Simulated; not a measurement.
## What DFT gives for Cs$_{2}$PdF$_{6}$

```
CELL_PARAMETERS angstrom
0.00000 4.45594 4.45594
4.45594 0.00000 4.45594
4.45594 4.45594 0.00000
ATOMIC_POSITIONS crystal
F 0.79000 0.21000 0.21000
F 0.21000 0.79000 0.21000
F 0.21000 0.79000 0.79000
F 0.79000 0.21000 0.79000
F 0.21000 0.21000 0.79000
F 0.79000 0.79000 0.21000
Pd 0.00000 0.00000 0.00000
Cs 0.25000 0.25000 0.25000
Cs 0.75000 0.75000 0.75000
```

The numbers come from plane-wave PAW DFT: PBE, no spin polarisation, 420 eV, 5×5×5 Γ-centred k points, fermi-dirac occupations (width 0.1 eV). Nothing was relaxed.

(1) Where is the largest force?

(2) Which element gives electrons and which takes them?

(3) Is it stable against the elements?

(4) Describe some of the short contacts.

(5) Which orbitals make up the band edges?

(6) What does the stress say?

(7) Metal or insulator? Give the gap.

Origin: a database entry at a rescaled volume. Caveats: atoms or cell far from equilibrium.

Results:

(1) The largest is on F4 (and as large on other atoms): 1.55 eV/Å, components (0.00, -1.55, 0.00). It makes 180° with the line to a nearest neighbour, Pd7 at 1.87 Å, pointing away from it.

(2) Bader charges in e: Cs +0.93, Pd +1.82, F -0.61. In the mean Pd gives up most and F takes most.

(3) -2.10 eV an atom against the elements' usual phases (free molecules for gases, crystals otherwise, with no correction for O₂ or N₂), so it is bound against them; other compounds may still compete. Relaxing would lower it.

(4) F–Pd at 1.87 Å: least valence density 0.98 e/Å³ and ELF 0.22 there. Cs–F at 3.17 Å: least valence density 0.07 e/Å³ and ELF 0.03 there, a closed-shell (ionic or weak) contact. Both are smooth PAW fields, read partly inside the augmentation spheres.

(5) Within 0.7 eV of the edges, the states project mainly on F p (51 %) and Pd d (45 %) below the gap and on Pd d (49 %) and F p (46 %) above it.

(6) The pressure is 7.0 GPa (compression positive), so with the atoms held at these fractions the cell would first expand; the forces are large, so a full relaxation may end otherwise.

(7) The gap is 2.69 eV, indirect (the least direct gap found is 2.76 eV).

The run behind this (9 atoms in its input) took 53 s on one thread (processor not recorded). The program was a development build.
